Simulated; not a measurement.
Take a crystal in which Pd has been replaced by Rh on all its sites, with the cell rescaled by a rough guess (in some cases also distorted within its space group) and nothing relaxed:

```yaml
crystal:
  lattice:
    - [1.42069, 0.82024, 4.92593]
    - [-1.42069, 0.82024, 4.92593]
    - [0.00000, -1.64047, 4.92593]
  atoms:
    - { symbol: Nb, position: [0.00000, 0.00000, 0.00000] }
    - { symbol: Rh, position: [0.50000, 0.50000, 0.50000] }
```

Theory: DFT PBE, scalar-relativistic, plane waves, PAW.

Settings: cutoff 420 eV, Γ-centred mesh 18×18×18 on the computed 2-atom cell, Gaussian smearing of 0.10 eV; no spin polarisation.

**Question.** Will this cell want to expand or contract, and how hard?

**Answer.** The pressure is -13.3 GPa (positive in compression), so the cell would contract.

**Question.** Is it a metal on this mesh?

**Answer.** Yes, a band crosses the Fermi level.

**Question.** What is its energy against the elements in their standard states?

**Answer.** -0.085 eV/atom at this unrelaxed geometry, with the elements in the same functional.

Run times: 3 timed runs behind this took 2.7 to 37 s of wall time each, on 1 to 4 threads (processor not recorded). For example: PBE single point, 37 s on one thread. Launch command of the longest: `dft run input.yaml --threads 1 --pin off --max-ram 1331MiB --backend cpu --events-out ev --progress --plain --runs-dir out`. The program was a development build.
